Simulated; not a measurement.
# P3N5 with a defect (Ge on an N site): a single-point run

Wanted: field gradients for P3N5 with a defect (Ge on an N site).

Method: DFT, PBE, plane-wave PAW, default files, scalar-relativistic.

## (1) The system as given

It takes space group P1 (No. 1, triclinic). Conventional cell: a = 9.160 Å, b = 9.999 Å, c = 9.999 Å, α = 71.39°, β = 69.29°, γ = 69.29°. P (site symmetry 1) has 4 N at 1.54 to 1.66 Å as nearest neighbours. P (site symmetry 1) has 3 N at 1.54 to 1.66 Å and 1 Ge at 1.64 Å as nearest neighbours. Only part of the 64 independent sites is listed.

The input asks for a charge of -1 e on the cell.

Coordinates:

```xyz
64
Lattice="8.1208 -5.8343 0.0000 8.1208 5.8343 0.0000 -3.9880 0.0000 8.2463" Properties=species:S:1:pos:R:3 pbc="T T T"
P     4.0604    0.1062    0.0000
P     8.1208    3.0233    0.0000
P     8.1208   -2.8110    0.0000
P    12.1811    0.1062    0.0000
P     2.0664   -0.1062    4.1232
P     6.1267    2.8110    4.1232
P     6.1267   -3.0233    4.1232
P    10.1871   -0.1062    4.1232
P     0.2002   -1.7503    5.6982
P     4.2606    1.1669    5.6982
P     4.2606   -4.6675    5.6982
P     8.3210   -1.7503    5.6982
P     2.1942    1.7503    1.5751
P     6.2546    4.6675    1.5751
P     6.2546   -1.1669    1.5751
P    10.3150    1.7503    1.5751
P     1.9503    1.7060    6.6301
P     6.0107    4.6231    6.6301
P     6.0107   -1.2112    6.6301
P    10.0711    1.7060    6.6301
P     3.9443   -1.7060    2.5069
P     8.0047    1.2112    2.5069
P     8.0047   -4.6231    2.5069
P    12.0651   -1.7060    2.5069
N     5.1324   -0.0175    6.0281
N     9.1928    2.8997    6.0281
N     9.1928   -2.9347    6.0281
N    13.2532   -0.0175    6.0281
N     7.1264    0.0175    1.9049
N    11.1868    2.9347    1.9049
N    11.1868   -2.8997    1.9049
N    15.2472    0.0175    1.9049
N     0.8194   -0.9277    4.5355
N     4.8798    1.9895    4.5355
N     4.8798   -3.8448    4.5355
N     8.9401   -0.9277    4.5355
N     2.8134    0.9277    0.4123
N     6.8738    3.8448    0.4123
N     6.8738   -1.9895    0.4123
N    10.9342    0.9277    0.4123
N     1.3913    0.6943    7.7021
N     5.4516    3.6114    7.7021
N     5.4516   -2.2229    7.7021
N     9.5120    0.6943    7.7021
N     3.3853   -0.6943    3.5789
N     7.4457    2.2229    3.5789
N     7.4457   -3.6114    3.5789
N    11.5060   -0.6943    3.5789
N    -0.4946   -0.8693    7.0341
N     3.5658    2.0478    7.0341
N     3.5658   -3.7865    7.0341
N     7.6262   -0.8693    7.0341
N     1.4995    0.8693    2.9110
N     5.5598    3.7865    2.9110
N     5.5598   -2.0478    2.9110
N     9.6202    0.8693    2.9110
Ge    2.6296    0.7876    5.3766
N     6.6900    3.7048    5.3766
N     6.6900   -2.1295    5.3766
N    10.7503    0.7876    5.3766
N     4.6236   -0.7876    1.2534
N     8.6840    2.1295    1.2534
N     8.6840   -3.7048    1.2534
N    12.7443   -0.7876    1.2534
```

## (2) The run

Input file input.yaml:

```yaml
crystal:
  lattice:
    - [8.12076, -5.83432, 0.0]
    - [8.12076, 5.83432, 0.0]
    - [-3.98803, 0.0, 8.24634]
  atoms:
    - { symbol: P, position: [0.2409, 0.2591, 0.0] }
    - { symbol: P, position: [0.2409, 0.7591, 0.0] }
    - { symbol: P, position: [0.7409, 0.2591, 0.0] }
    - { symbol: P, position: [0.7409, 0.7591, 0.0] }
    - { symbol: P, position: [0.2591, 0.2409, 0.5] }
    - { symbol: P, position: [0.2591, 0.7409, 0.5] }
    - { symbol: P, position: [0.7591, 0.2409, 0.5] }
    - { symbol: P, position: [0.7591, 0.7409, 0.5] }
    - { symbol: P, position: [0.332, 0.032, 0.691] }
    - { symbol: P, position: [0.332, 0.532, 0.691] }
    - { symbol: P, position: [0.832, 0.032, 0.691] }
    - { symbol: P, position: [0.832, 0.532, 0.691] }
    - { symbol: P, position: [0.032, 0.332, 0.191] }
    - { symbol: P, position: [0.032, 0.832, 0.191] }
    - { symbol: P, position: [0.532, 0.332, 0.191] }
    - { symbol: P, position: [0.532, 0.832, 0.191] }
    - { symbol: P, position: [0.1713, 0.4637, 0.804] }
    - { symbol: P, position: [0.1713, 0.9637, 0.804] }
    - { symbol: P, position: [0.6713, 0.4637, 0.804] }
    - { symbol: P, position: [0.6713, 0.9637, 0.804] }
    - { symbol: P, position: [0.4637, 0.1713, 0.304] }
    - { symbol: P, position: [0.4637, 0.6713, 0.304] }
    - { symbol: P, position: [0.9637, 0.1713, 0.304] }
    - { symbol: P, position: [0.9637, 0.6713, 0.304] }
    - { symbol: "N", position: [0.497, 0.494, 0.731] }
    - { symbol: "N", position: [0.497, 0.994, 0.731] }
    - { symbol: "N", position: [0.997, 0.494, 0.731] }
    - { symbol: "N", position: [0.997, 0.994, 0.731] }
    - { symbol: "N", position: [0.494, 0.497, 0.231] }
    - { symbol: "N", position: [0.494, 0.997, 0.231] }
    - { symbol: "N", position: [0.994, 0.497, 0.231] }
    - { symbol: "N", position: [0.994, 0.997, 0.231] }
    - { symbol: "N", position: [0.265, 0.106, 0.55] }
    - { symbol: "N", position: [0.265, 0.606, 0.55] }
    - { symbol: "N", position: [0.765, 0.106, 0.55] }
    - { symbol: "N", position: [0.765, 0.606, 0.55] }
    - { symbol: "N", position: [0.106, 0.265, 0.05] }
    - { symbol: "N", position: [0.106, 0.765, 0.05] }
    - { symbol: "N", position: [0.606, 0.265, 0.05] }
    - { symbol: "N", position: [0.606, 0.765, 0.05] }
    - { symbol: "N", position: [0.2555, 0.3745, 0.934] }
    - { symbol: "N", position: [0.2555, 0.8745, 0.934] }
    - { symbol: "N", position: [0.7555, 0.3745, 0.934] }
    - { symbol: "N", position: [0.7555, 0.8745, 0.934] }
    - { symbol: "N", position: [0.3745, 0.2555, 0.434] }
    - { symbol: "N", position: [0.3745, 0.7555, 0.434] }
    - { symbol: "N", position: [0.8745, 0.2555, 0.434] }
    - { symbol: "N", position: [0.8745, 0.7555, 0.434] }
    - { symbol: "N", position: [0.2535, 0.1045, 0.853] }
    - { symbol: "N", position: [0.2535, 0.6045, 0.853] }
    - { symbol: "N", position: [0.7535, 0.1045, 0.853] }
    - { symbol: "N", position: [0.7535, 0.6045, 0.853] }
    - { symbol: "N", position: [0.1045, 0.2535, 0.353] }
    - { symbol: "N", position: [0.1045, 0.7535, 0.353] }
    - { symbol: "N", position: [0.6045, 0.2535, 0.353] }
    - { symbol: "N", position: [0.6045, 0.7535, 0.353] }
    - { symbol: Ge, position: [0.2545, 0.3895, 0.652] }
    - { symbol: "N", position: [0.2545, 0.8895, 0.652] }
    - { symbol: "N", position: [0.7545, 0.3895, 0.652] }
    - { symbol: "N", position: [0.7545, 0.8895, 0.652] }
    - { symbol: "N", position: [0.3895, 0.2545, 0.152] }
    - { symbol: "N", position: [0.3895, 0.7545, 0.152] }
    - { symbol: "N", position: [0.8895, 0.2545, 0.152] }
    - { symbol: "N", position: [0.8895, 0.7545, 0.152] }
total_charge: -1
kpoints:
  mp_grid: { grid: [2, 2, 3] }
scf:
  occupations: { method: fermi_dirac, width: 0.01 }
  max_iter: 50
hamiltonian:
  xc: pbe
  pseudopotentials: { kind: paw }
output:
  forces: true
  stress: true
  populations: true
  efg:
    quadrupole_moments_barn: { "N": 0.02044, Ge: -0.196 }
    contact_densities: true
basis:
  ecutwfc: 30
```

Run with:

```
> dft run input.yaml --threads 4 --pin off --max-ram 8192MiB --backend cpu --events-out ev --progress --plain --runs-dir out
```

What happens when this is run?

The program finished normally, with warnings (cutoff below recommended, net force over tolerance). It gives a pressure of -122 GPa and a largest force of 189.5 eV/Å, which is large.

The suspect setting: basis.ecutwfc is 30. The basis cutoff is far too low: the plane waves can't represent the orbitals near the cores. The potentials' recommended cutoff is 420 eV.

To check: delete basis.ecutwfc (the default then holds).

Time and hardware: of two timed runs behind this (inputs of 64 atoms), the shorter took 9 s of wall time and the longer 1.8 min, on 4 threads of Arm Neoverse V1. The hosts were shared with other jobs. The program was a development build.
